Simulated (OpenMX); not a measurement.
NbRh:

```
CELL_PARAMETERS angstrom
2.84200 0.00000 0.00000
0.00000 2.84200 0.00000
0.00000 0.00000 3.80900
ATOMIC_POSITIONS crystal
Rh 0.50000 0.50000 0.50000
Nb 0.00000 0.00000 0.00000
```

Base run:

* Program: OpenMX 3.8.5
* Functional: PBE
* Dispersion: D3(BJ)
* Potentials or basis: OpenMX 2013 PBE set, Rh7.0-s3p2d2, Nb7.0-s3p2d2, grid cutoff 400 Ry
* k mesh: 7 × 7 × 5
* Occupations: fermi-dirac, width 0.05 eV
* Spin: no spin polarisation

Its results: band gap on the k mesh none (metal or under the smearing width); pressure 4.7 GPa; largest force 0.004 eV/Å.

The run is repeated on the same cell with these changes: dispersion from D3(BJ) to D4. What comes out?

Band gap on the k mesh none (metal or under the smearing width); pressure 6.9 GPa; largest force 0.004 eV/Å.

Caveats: the basis of atomic orbitals isn't converged, which shifts pressures, moduli and gaps; pairwise dispersion overbinds metals, which lowers pressure and volume.

Wall times with 2 atoms in the input: PBE+D4 single point, 84 s; PBE+D3(BJ) single point, 86 s. They ran on one thread of Arm Neoverse V2. Each time covers all that its run computed. The hosts were shared with other jobs.
